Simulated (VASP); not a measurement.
# CoO2 (C2/m) in VASP: a series of runs, part 2 of 2

VASP 6.6.1. Earlier steps stand in the parts before.

**4. Single point, PBE, collinear spin, typed start**

Input file INCAR:

```
PREC = Accurate
ENCUT = 520
EDIFF = 1E-6
ISMEAR = 0
SIGMA = 0.1
LREAL = False
LASPH = True
NELM = 150
ALGO = Normal
ISIF = 2
LWAVE = False
LCHARG = False
ISPIN = 2
MAGMOM = 0.78 0.11 0.11
LORBIT = 11
LMAXMIX = 4
GGA = PE
NBANDS = 22
```

Input file KPOINTS:

```
regular mesh
0
Gamma
  6 6 2
```

Input file POSCAR:

```
CoO2
1.0
    2.4118435599     -1.3875259353      0.0000000000
    2.4118435599      1.3875259353      0.0000000000
   -1.5885917933      0.0000000000      8.3478301002
Co O
1 2
Direct
    0.0000000000      0.0000000000      0.0000000000
    0.6299362400      0.6299362400      0.8878767600
    0.3700637600      0.3700637600      0.1121232400
```

Potentials or basis: VASP PAW PBE potentials, release 64 (Co, O).

Run with:

```bash
$ cat potpaw_PBE.64/Co/POTCAR potpaw_PBE.64/O/POTCAR > POTCAR
$ mpirun -np 1 vasp_std > vasp.out
```

OUTCAR:

```text
PREC = Accurate
   ENCUT = 520
   EDIFF = 1E-6
   ISMEAR = 0
   LREAL = False
   LASPH = True
   NELM = 150
   ISIF = 2
   ISPIN = 2
   LORBIT = 11
   GGA = PE

 ion  position               nearest neighbor table
   1  0.000  0.000  0.000-   2 1.86   2 1.86   3 1.86   3 1.86   2 1.86   3 1.86
   2  0.630  0.630  0.888-   1 1.86   1 1.86   1 1.86
   3  0.370  0.370  0.112-   1 1.86   1 1.86   1 1.86

  LATTYP: Found a base centered monoclinic cell.
 ALAT       =     4.8236871198
 B/A-ratio  =     0.5752968221
 C/A-ratio  =     1.7616483251
 COS(beta)  =    -0.1869450495

  Lattice vectors:

 A1 = (   2.4118435599,  -1.3875259353,   0.0000000000)
 A2 = (   2.4118435599,   1.3875259353,   0.0000000000)
 A3 = (  -1.5885917933,   0.0000000000,   8.3478301002)

Analysis of symmetry for initial positions (statically):
=====================================================================
 Subroutine PRICEL returns:
 Original cell was already a primitive cell.

 Routine SETGRP: Setting up the symmetry group for a
 base centered monoclinic supercell.

 Subroutine GETGRP returns: Found  4 space group operations
 (whereof  4 operations were pure point group operations)
 out of a pool of  4 trial point group operations.

The static configuration has the point symmetry C_2h.

Analysis of symmetry for dynamics (positions and initial velocities):
=====================================================================
 Subroutine PRICEL returns:
 Original cell was already a primitive cell.

 Routine SETGRP: Setting up the symmetry group for a
 base centered monoclinic supercell.

 Subroutine GETGRP returns: Found  4 space group operations
 (whereof  4 operations were pure point group operations)
 out of a pool of  4 trial point group operations.

The dynamic configuration has the point symmetry C_2h.

Analysis of structural, dynamic, and magnetic symmetry:
=====================================================================
 Subroutine PRICEL returns:
 Original cell was already a primitive cell.

 Routine SETGRP: Setting up the symmetry group for a
 base centered monoclinic supercell.

 Subroutine GETGRP returns: Found  4 space group operations
 (whereof  4 operations were pure point group operations)
 out of a pool of  4 trial point group operations.

The overall configuration has the point symmetry C_2h.

 Subroutine INISYM returns: Found  4 space group operations
 (whereof  4 operations are pure point group operations),
 and found     1 'primitive' translations

----------------------------------------------------------------------------------------

                                     Primitive cell

  volume of cell :      55.8720

  direct lattice vectors                    reciprocal lattice vectors
     2.411843560 -1.387525935  0.000000000     0.207310295 -0.360353625  0.039451142
     2.411843560  1.387525935  0.000000000     0.207310295  0.360353625  0.039451142
    -1.588591793  0.000000000  8.347830100     0.000000000  0.000000000  0.119791609

[... 77 lines left out ...]
   ISTART =      0    job   : 0-new  1-cont  2-samecut
   ICHARG =      2    charge: 1-file 2-atom 10-const
   ISPIN  =      2    spin polarized calculation?
   LNONCOLLINEAR =      F non collinear calculations
   LSORBIT =      F    spin-orbit coupling
   LASPH  =      T    aspherical Exc in radial PAW
   ENCUT  =  520.0 eV  38.22 Ry    6.18 a.u.   5.17  5.17 15.80*2*pi/ulx,y,z
   NELM   =    150;   NELMIN=  2; NELMDL= -5     # of ELM steps
   EDIFF  = 0.1E-05   stopping-criterion for ELM
   LREAL  =      F    real-space projection
   EDIFFG = 0.1E-04   stopping-criterion for IOM
   NSW    =      0    number of steps for IOM
   IBRION =     -1    ionic relax: 0-MD 1-quasi-New 2-CG
   NFREE  =      0    steps in history (QN), initial steepest desc. (CG)
   ISIF   =      2    stress and relaxation
   ISYM   =      2    0-nonsym 1-usesym 2-fastsym
   POTIM  = 0.5000    time-step for ionic-motion
   TEBEG  =    0.0;   TEEND  =   0.0 temperature during run
   PSTRESS=    0.0 pullay stress
   NELECT =      21.0000    total number of electrons
   NUPDOWN=      -1.0000    fix difference up-down
   EMIN   =  10.00;   EMAX   =-10.00  energy-range for DOS
   EFERMI =   0.00;   METHOD = LEGACY
   ISMEAR =     0;   SIGMA  =   0.10  broadening in eV -4-tet -1-fermi 0-gaus
   EFERMI_NEDOS =   21; number of points for ismear=-14 and -15
   IALGO  =     38    algorithm
   IMIX   =      4    mixing-type and parameters
     AMIX     =   0.40;   BMIX     =  1.00
     AMIX_MAG =   1.60;   BMIX_MAG =  1.00
  volume/ion in A,a.u.               =      18.62       125.68
  Fermi-wavevector in a.u.,A,eV,Ry     =   1.181454  2.232623 18.991454  1.395832
  Thomas-Fermi vector in A             =   2.317727
   LORBIT       =     11    0 simple, 1 ext, 2 COOP (PROOUT), +10 PAW based schemes
   GGA     = PE    functional components
   LHFCALC =     F    Hartree Fock is set to
   AEXX    =    0.0000 exact exchange contribution
   IVDW    =     0    specifies the selected vdW correction
   LEPSILON=     F    determine dielectric tensor
   LRPA    =     F    only Hartree local field effects (RPA)
 spin polarized calculation
 Gauss-broadening in eV      SIGMA  =   0.10
  energy-cutoff  :      520.00
  volume of cell :       55.87
 maximum number of plane-waves:      1520
 NGX is ok and might be reduce to    24
   NGX = 11   NGY = 11   NGZ = 31

 number of electron      21.0000000 magnetization       0.9990845

 Free energy of the ion-electron system (eV)
  ---------------------------------------------------
  ext. energy  EPLUGINS =         0.00000000
  ---------------------------------------------------
  free energy    TOTEN  =       -19.54966673 eV

  energy without entropy =      -19.53734890  energy(sigma->0) =      -19.54350781

 E-fermi :  -1.5062     XC(G=0):  -6.8661

 val. band max:       -1.5135221711   @ k =  -0.3333   0.3333   0.5000
 cond. band min:      -1.4360234677   @ k =   0.3333   0.1667   0.5000
 fundamental gap:      0.0774987034
 Fermi energy:        -1.5062469755

 spin component 1

 k-point     1 :       0.0000    0.0000    0.0000
  band No.  band energies     occupation
      1     -21.5260      1.00000
      2     -19.1740      1.00000
      3      -7.4861      1.00000
      4      -7.3408      1.00000
      5      -7.3271      1.00000
      6      -3.6481      1.00000
[... 589 lines left out ...]
     21      16.1184      0.00000
     22      17.1638      0.00000

 [... further k-points ...]

 spin component 2

 k-point     1 :       0.0000    0.0000    0.0000
  band No.  band energies     occupation
      1     -21.3561      1.00000
      2     -18.9855      1.00000
      3      -7.0302      1.00000
      4      -7.0212      1.00000
      5      -7.0170      1.00000
      6      -3.1332      1.00000
[... 589 lines left out ...]
     21      16.2263      0.00000
     22      17.2609      0.00000

 [... further k-points ...]

------------------------ aborting loop because EDIFF is reached ----------------------------------------

  FORCE on cell =-STRESS in cart. coord.  units (eV):
  Direction    XX          YY          ZZ          XY          YZ          ZX
  --------------------------------------------------------------------------------------
  -------------------------------------------------------------------------------------
  Total        1.3770322      1.5234509      0.5841982      0.0000000      0.0000000     -0.0045416
  in kB       39.4876075     43.6862946     16.7523960      0.0000000      0.0000000     -0.1302335
  external PRESSURE =      33.3087661 kB  Pullay stress =       0.0000000 kB

 VOLUME and BASIS-vectors are now :
 -----------------------------------------------------------------------------
  energy-cutoff  :      520.00
  volume of cell :       55.87
      direct lattice vectors                 reciprocal lattice vectors
     2.411843560 -1.387525935  0.000000000     0.207310295 -0.360353625  0.039451142
     2.411843560  1.387525935  0.000000000     0.207310295  0.360353625  0.039451142
    -1.588591793  0.000000000  8.347830100     0.000000000  0.000000000  0.119791609

 POSITION                                       TOTAL-FORCE (eV/Angst)
 -----------------------------------------------------------------------------------
      0.00000      0.00000      0.00000         0.000000      0.000000      0.000000
      1.62814      0.00000      7.41184         0.004039      0.000000     -0.314489
      1.60695      0.00000      0.93599        -0.004039      0.000000      0.314489
 -----------------------------------------------------------------------------------
    total drift:                                0.000000     -0.000000      0.000000

  FREE ENERGIE OF THE ION-ELECTRON SYSTEM (eV)
  ---------------------------------------------------
  free  energy   TOTEN  =       -19.5496667295 eV

  energy  without entropy=      -19.5373488983  energy(sigma->0) =      -19.54350781

 total charge

# of ion       s       p       d       tot
------------------------------------------
    1        0.487   0.790   7.240   8.518
    2        1.589   3.363   0.000   4.952
    3        1.589   3.363   0.000   4.952
--------------------------------------------------
tot          3.666   7.515   7.240  18.421

 magnetization (x)

# of ion       s       p       d       tot
------------------------------------------
    1        0.007   0.022   0.728   0.757
    2        0.002   0.102   0.000   0.104
    3        0.002   0.102   0.000   0.104
--------------------------------------------------
tot          0.010   0.227   0.728   0.965
```

OSZICAR:

```text
N       E                     dE             d eps       ncg     rms          rms(c)
DAV:   1     0.168325020125E+03    0.16833E+03   -0.97230E+03  2288   0.938E+02
DAV:   2    -0.995820798820E+01   -0.17828E+03   -0.16116E+03  2508   0.251E+02
DAV:   3    -0.267799098063E+02   -0.16822E+02   -0.16562E+02  2808   0.868E+01
DAV:   4    -0.270378950884E+02   -0.25799E+00   -0.25771E+00  2496   0.118E+01
DAV:   5    -0.270447482844E+02   -0.68532E-02   -0.68524E-02  3010   0.182E+00    0.285E+01
DAV:   6    -0.345202033330E+02   -0.74755E+01   -0.39746E+01  2914   0.118E+02    0.473E+01
DAV:   7    -0.193672569750E+02    0.15153E+02   -0.18101E+01  2694   0.897E+01    0.614E+00
DAV:   8    -0.195235182301E+02   -0.15626E+00   -0.19062E+00  2442   0.901E+00    0.376E+00
DAV:   9    -0.195514675718E+02   -0.27949E-01   -0.31819E-02  2726   0.158E+00    0.198E+00
DAV:  10    -0.195499181844E+02    0.15494E-02   -0.11043E-02  2564   0.209E+00    0.742E-01
DAV:  11    -0.195496068450E+02    0.31134E-03   -0.11677E-03  2712   0.286E-01    0.348E-01
DAV:  12    -0.195496958807E+02   -0.89036E-04   -0.31558E-04  2494   0.172E-01    0.177E-01
DAV:  13    -0.195496506061E+02    0.45275E-04   -0.13286E-04  2834   0.227E-01    0.898E-02
DAV:  14    -0.195496669058E+02   -0.16300E-04   -0.33371E-05  2328   0.382E-02    0.170E-02
DAV:  15    -0.195496667295E+02    0.17634E-06   -0.50374E-06  2342   0.232E-02
   1 F= -.19549667E+02 E0= -.19543508E+02  d E =-.123178E-01  mag=     0.9995
```

stdout:

```text
POSCAR found type information on POSCAR CoO
 POSCAR found :  2 types and       3 ions
 scaLAPACK will be used
 LDA part: xc-table for (Slater+PW92), standard interpolation
 POSCAR, INCAR and KPOINTS ok, starting setup
 FFT: planning ... GRIDC
 FFT: planning ... GRID_SOFT
 FFT: planning ... GRID
 WAVECAR not read
 entering main loop
```

It took 26 s on 1 thread of Intel Xeon 6975P-C (Granite Rapids), shared host; peak memory 0.23 GiB.

Results:

- Free energy: -19.5497 eV
- Pressure: 3.3 GPa
- Largest force: 0.315 eV/Å
- Band gap on the k mesh: none (metal or under the smearing width)
- Net moment: 1.00 μB per cell
- Site moments: Co +0.76; O +0.10 μB
- Valence electrons inside the program's atomic spheres: Co 8.52; O 4.95

Forces in eV/Å, atoms in the order of the input:
```
Co   0.000  0.000  0.000
O    0.004  0.000 -0.314
O   -0.004  0.000  0.314
```

Stress tensor (GPa, compression positive):
```
 3.95  0.00 -0.01
 0.00  4.37  0.00
-0.01  0.00  1.68
```

Levels at points of the mesh, in eV from the Fermi level:
Spin up:
| k point | band 8 | band 9 | band 10 | band 11 | band 12 | band 13 | band 14 | band 15 |
| --- | --- | --- | --- | --- | --- | --- | --- | --- |
| (0.00, 0.00, 0.00) | -1.91 | -1.42 | -1.40 | -0.37 | 2.54 | 2.54 | 6.44 | 8.90 |
| (0.50, 0.00, 0.00) | -2.26 | -1.78 | -1.65 | -0.99 | 1.82 | 2.40 | 11.91 | 12.38 |
| (0.50, 0.50, 0.00) | -2.28 | -1.78 | -1.64 | -1.00 | 1.81 | 2.40 | 12.04 | 12.70 |
| (0.00, 0.00, 0.50) | -1.92 | -1.42 | -1.40 | -0.37 | 2.54 | 2.54 | 6.84 | 7.73 |
| (0.50, 0.00, 0.50) | -2.26 | -1.78 | -1.65 | -0.99 | 1.82 | 2.40 | 12.03 | 12.71 |
| (0.50, 0.50, 0.50) | -2.28 | -1.78 | -1.64 | -1.00 | 1.81 | 2.40 | 11.92 | 12.34 |
Spin down:
| k point | band 8 | band 9 | band 10 | band 11 | band 12 | band 13 |
| --- | --- | --- | --- | --- | --- | --- |
| (0.00, 0.00, 0.00) | -1.35 | -1.27 | -1.25 | 0.58 | 2.93 | 2.93 |
| (0.50, 0.00, 0.00) | -1.99 | -0.82 | -0.78 | -0.22 | 2.31 | 2.77 |
| (0.50, 0.50, 0.00) | -2.01 | -0.81 | -0.78 | -0.24 | 2.30 | 2.77 |
| (0.00, 0.00, 0.50) | -1.35 | -1.27 | -1.25 | 0.58 | 2.93 | 2.93 |
| (0.50, 0.00, 0.50) | -1.99 | -0.82 | -0.78 | -0.22 | 2.31 | 2.77 |
| (0.50, 0.50, 0.50) | -2.01 | -0.81 | -0.78 | -0.24 | 2.30 | 2.77 |

Caveat: the k mesh is coarse (spacing up to 0.44 Å⁻¹), so the values aren't converged; a cell with one magnetic atom can't hold antiferromagnetic order, which such compounds often take; semilocal functionals often make such compounds metallic where correlation or magnetic order opens a gap, which also shifts bond lengths. With open d or f shells a metallic result of PBE can be an artefact of self-interaction; +U or a hybrid may open a gap.
